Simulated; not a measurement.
# ScAs (Fm-3m) in the unnamed code: relaxation of cell and atoms with HSE06

Aim: the relaxation of cell and atoms of ScAs with HSE06.

Everything below comes from runs of the unnamed code. Logs are shortened: lines on timing, memory, paths and dates and some standing lists are left out, and cuts for length are marked.

## Step 1: The crystal as given

Symmetry: Fm-3m, No. 225, cubic system. Conventional cell: a = 5.464 Å, b = 5.464 Å, c = 5.464 Å, α = 90.00°, β = 90.00°, γ = 90.00°. As (site symmetry m-3m) is surrounded by 6 Sc at 2.73 Å. Sc (site symmetry m-3m) is surrounded by 6 As at 2.73 Å.

## Step 2: Relaxation of cell and atoms, HSE06

input.yaml

```yaml
crystal:
  lattice:
    - [0.0, 2.732, 2.732]
    - [2.732, 0.0, 2.732]
    - [2.732, 2.732, 0.0]
  atoms:
    - { symbol: As, position: [0.5, 0.5, 0.5] }
    - { symbol: Sc, position: [0.0, 0.0, 0.0] }
hamiltonian:
  xc: hse06
  pseudopotentials: { kind: paw }
kpoints:
  mp_grid: { grid: [4, 4, 4] }
scf:
  occupations: { method: fermi_dirac, width: 0.05 }
output:
  forces: true
  stress: true
relax:
  f_tol: 0.01
  max_steps: 40
  cell: { stress_tol: 0.05 }
```

Potentials or basis: unnamed-code PAW.

Command:

```bash
$ dft run input.yaml --threads 2 --pin off --max-ram 5632MiB --backend cpu --events-out ev --progress --plain --runs-dir out
```

What it wrote:

```text
Warning: RAYON_NUM_THREADS=2 ignored (pool sized by the plan → 2); use --threads N
Engine: dft, x86_64-unknown-linux-gnu
Pseudopotentials: kind: paw
Pseudopotential: As, paw, valence charge 15, recommended cutoff 420 eV (normal), As.paw
Pseudopotential: Sc, paw, valence charge 11, recommended cutoff 420 eV (normal), Sc.paw
Functional definition: HSE06
  parameter a = 0.25
  parameter omega = 0.11/bohr
  exchange = pbe_x - a*pbe_x_sr(omega) + a*exact_x_sr(omega)
  correlation = pbe_c
Crystal: 2 atoms, lattice volume = 40.782 Å³
Basis set: ecut = 420 eV, 821 PW (Γ), exchange–correlation on 54×54×54 points (8 copies of the dense FFT grid, shifted against one another)
Bands: 17, of which v1, the nominal top of the filled ones, is band 13 counted from 1 (12 counted from 0)
Symmetry: 48 space group operations
Space group: Fm-3m (ITA 225), of the structure as read, at distance tolerance 3.4e-5 Å
k-points: 8 of 64
Non-local potential: As, projectors of the file, l = 0: 2, l = 1: 2, l = 2: 3, l = 3: 1
Non-local potential: Sc, projectors of the file, l = 0: 3, l = 1: 2, l = 2: 3, l = 3: 1
PAW form: soft (Blöchl's): semilocal exchange-correlation on the pseudo side does not see the compensation charge
PAW frozen core: As, regenerated for the run's functional, and the local potential with it (the file was generated under x = pbe(κ = 0.804, μ = 0.2195149727645171), c = pbe(β = 0.06672455060314922))
PAW frozen core: Sc, regenerated for the run's functional, and the local potential with it (the file was generated under x = pbe(κ = 0.804, μ = 0.2195149727645171), c = pbe(β = 0.06672455060314922))
PAW one-centre angular grid: As, 590 points (default); XC on 64 Gauss nodes
PAW one-centre angular grid: Sc, 590 points (default); XC on 64 Gauss nodes
Initial density: superposition of atomic densities (neutral atoms: chi_scale 0, normalization atom), corrected by the library's trained network
Initial wavefunctions: pseudopotential atomic-orbital guess
Functional: x = pbe(κ = 0.804, μ = 0.2195149727645171), c = pbe(β = 0.06672455060314922), warm-up for x = pbe(κ = 0.804, μ = 0.2195149727645171) + 0.25 (exact − pbe) at short range (hse, ω = 0.20786987370883472 Å⁻¹), c = pbe(β = 0.06672455060314922); HSE06 as pw.x's `hse` composes it (authors' and Libxc's form: `xc: wpbeh`)
SCF iter   1: F=—  HF=-6994.675536 eV  |F-HF|=—  |Δ(HF+E_count)|=         —  Δρ=1.24e-3  dr2=9.16e-4  ethr=1.77e-3  ⟨swp⟩=5.4  Hψ=508  notcnv=0
preconditioner: auto → none  [insulator: Δε(μ)=0.673 eV  Ē_g=6.843 eV  σ=0.050 eV  W_gap=1.00  n_scr=14 (ndim 8)  ℏωp=16.4 eV  f_vac=0.000  D(μ)=0.01/eV (n_scr^D=0)]
SCF iter   2: F=—  HF=-6994.675738 eV  |F-HF|=—  |Δ(HF+E_count)|=   2.02e-4  Δρ=5.13e-4  dr2=1.42e-4  ethr=3.52e-6  ⟨swp⟩=3.9  Hψ=357  notcnv=0
iter 3 solved again at ethr=1.42e-8 eV; its pass at ethr=5.46e-7 eV (dr2=3.70e-6 eV) is discarded
SCF iter   3: F=—  HF=-6994.675756 eV  |F-HF|=—  |Δ(HF+E_count)|=   1.81e-5  Δρ=1.20e-4  dr2=3.84e-6  ethr=1.42e-8  ⟨swp⟩=3.1  Hψ=554  notcnv=0
SCF iter   4: F=—  HF=-6994.675755 eV  |F-HF|=—  |Δ(HF+E_count)|=   3.25e-7  Δρ=5.02e-5  dr2=4.20e-7  ethr=1.42e-8  ⟨swp⟩=3.1  Hψ=309  notcnv=0
SCF iter   5: F=—  HF=-6994.675756 eV  |F-HF|=—  |Δ(HF+E_count)|=   4.57e-7  Δρ=1.20e-5  dr2=5.61e-8  ethr=1.61e-9  ⟨swp⟩=3.5  Hψ=273  notcnv=0
[... 123 lines left out ...]
hybrid outer 2: dexx = +0.000e0 eV, tail = 2.90e-13 eV, Δε = 6.14e-7 eV (about 6.14e-7 eV left of the loop's levels)
relax step   4: F+E_penalty+E_count = -6996.30943453 eV  Δ(F+E_penalty+E_count) = +9.095e-13 eV  max|allowed force component| = 1.893e-29 eV/Å  Δτ_max = 0.0000 Å  P = +0.000 GPa  Ω = 40.830 Å³  stress off target by 6.91e-5 GPa  SCF on the basis re-selected at this cell (its energy is not comparable with the rows above)  (4 SCF iters)
basis re-selected at this cell: Δ(F+E_penalty+E_count) = +9.095e-13 eV, ΔP = +0.000 GPa vs the last step (what re-selecting the basis moved, of the pressure what is left beyond the Pulay correction that the steps carried, after the strain that the cell walked since its last selection, with what the two solves' SCF thresholds leave and, on support functions, any second-order correction that the steps lacked; it is no measure of the basis error at this ecutwfc). This SCF's stress stands 6.91e-5 GPa from its target on what of the cell is left free (relax.cell.stress_tol is 5.00e-2 GPa) and its largest allowed force component is 1.89e-29 eV/Å (relax.f_tol is 1.00e-2 eV/Å): within both
hybrid SCF converged: 2 outer / 4 inner (+0 warm-up), last move |dexx| = 0.00e0 eV, tail = 2.90e-13 eV
Stability not checked: this state was not tested for a lower state beside it, because the functional holds exact exchange (a hybrid, or Hartree-Fock), whose exchange loop this test does not read (fock_operator; see scf.lower_state_search)
Free energy (F): -6996.309435 eV
Frozen-core exchange: fock
Harris-Foulkes:  -6996.309435 eV  (|F-HF|=3.64e-12)
Internal energy: -6996.309404 eV  (E = F + TS)
E sigma→0 (E₀):  -6996.309419 eV
Entropy (-TS):   -0.000030 eV (-0.015 meV/atom)
Fermi energy:    11.141834 eV
--- Per-component energies (eV) ---
  E_band       = -429.722589
  E_kinetic    = 365.454984
  E_local      = -2416.228008  (includes V_loc(G=0)·N_el)
  E_nonlocal   = -592.481651
  E_hartree    = 1186.490529
  E_xc         = -149.770526
  E_vxc        = -169.050691  (∫ρ·V_xc dr)
  E_exx        = -94.988094  (= α·E_x^exact, valence–valence)
  E_paw        = -2730.690739  (= ΣΔE_a)
  E_vpaw       = 199.577893  (= ΣTr[D̂ρ^β])
  E_aug_tail   = 0.000018  (compensation charges beyond the density's cutoff)
  E_ewald      = -2563.173084
  E_core_change = -0.922833  (= ΣΔE_core)
  E_smearing   = -0.000030  (= −TS)
  E_closure    = -0.000000  (closes the sum)
  Σ components = -6996.309435   (vs F -6996.309435, Δ=0.00e0)
--- Forces (eV/Å), atoms counted from 1 ---
  atom   1  As    -0.00000000     0.00000000     0.00000000
  atom   2  Sc     0.00000000    -0.00000000     0.00000000
  max |Σ_I F_I| component: 2.10e-29 eV/Å
--- Stress (GPa, compression-positive) ---
        0.000069      -0.000000      -0.000000
       -0.000000       0.000069      -0.000000
       -0.000000      -0.000000       0.000069
  P = ⅓ Tr σ = 0.0001 GPa (0.001 kbar)
--- Band table (eV; the first three rows and the last of 8) ---
  k-point 0: bands = ["-42.9692", "-27.1859", "-27.1859", "-27.1727", "-27.1727", "-27.1727", "-19.9809", "-19.9809", "-19.9809", "-2.0787", "11.8996", "11.8996", "11.8996", "12.6302", "12.6302"]
  k-point 1: bands = ["-42.9649", "-27.1869", "-27.1869", "-27.1724", "-27.1719", "-27.1719", "-20.0360", "-19.9821", "-19.9821", "-1.2917", "7.9438", "9.6427", "9.6427", "13.4040", "13.4040"]
  k-point 2: bands = ["-42.9605", "-27.1881", "-27.1881", "-27.1721", "-27.1709", "-27.1709", "-20.0905", "-19.9833", "-19.9833", "-0.1543", "5.3587", "8.6769", "8.6769", "14.4539", "14.4539"]
  k-point 7: bands = ["-42.9577", "-27.1865", "-27.1844", "-27.1717", "-27.1717", "-27.1694", "-20.0480", "-20.0480", "-20.0151", "-0.0610", "7.3883", "7.3883", "8.0816", "13.9850", "13.9850"]
  guard bands above this table: 2 of the run's 17 bands. The solve was not asked for them (output.publish_guard_bands: true or output.eigenvalues: true publishes all)
--- Relaxed structure (3 steps of the walk, 3 accepted, 1 SCFs on fresh bases) ---
  F+E_penalty+E_count = -6996.30943453 eV   max|allowed force component| = 1.893e-29 eV/Å   (the final SCF, on the basis selected at the relaxed cell)
  cell:  # Å, volume = 40.8303 Å³
    - [-7.1335184621958144e-34, 2.7330711441966677, 2.7330711441966677]
    - [2.7330711441966677, -7.1335184621958144e-34, 2.7330711441966677]
    - [2.7330711441966677, 2.7330711441966677, -1.0190739298075156e-33]
  atoms:
    - { symbol: As, position: [0.5, 0.5, 0.5] }
    - { symbol: Sc, position: [-2.868458640510742e-37, 4.2453187878992965e-37, 4.70427217040556e-37] }
```

Run time: 18 s. Hardware: 2 threads of Intel Xeon 6975P-C (Granite Rapids), shared host; peak memory 0.72 GiB.

What came out:

```
Free energy                            : -6996.3094 eV
Relaxed volume                         : 20.42 Å³/atom
Relaxed cell                           : a = 3.865 Å, b = 3.865 Å, c = 3.865 Å, α = 60.00°, β = 60.00°, γ = 60.00°
Space group after relaxing (to 0.05 Å) : Fm-3m (No. 225)
Energy gained by relaxing              : 0.0 meV/atom
Ionic steps                            : 4
Pressure after relaxing                : 0.0 GPa
Band gap on the k mesh                 : none (metal or under the smearing width)
```

Final structure:
```
As Sc
1.0
     0.00000    2.73307    2.73307
     2.73307    0.00000    2.73307
     2.73307    2.73307    0.00000
As Sc
1 1
Direct
  0.50000 0.50000 0.50000
  0.00000 0.00000 0.00000
```

Caveat: the k mesh is coarse (spacing up to 0.50 Å⁻¹), so the values aren't converged, least of all with exact exchange; the plane-wave basis is chosen anew once the cell has moved, so the energies of steps on either side of that aren't comparable; the PAW data sets come from PBE, with cores solved anew for the run's functional, which leaves a small shift of forces and pressure.
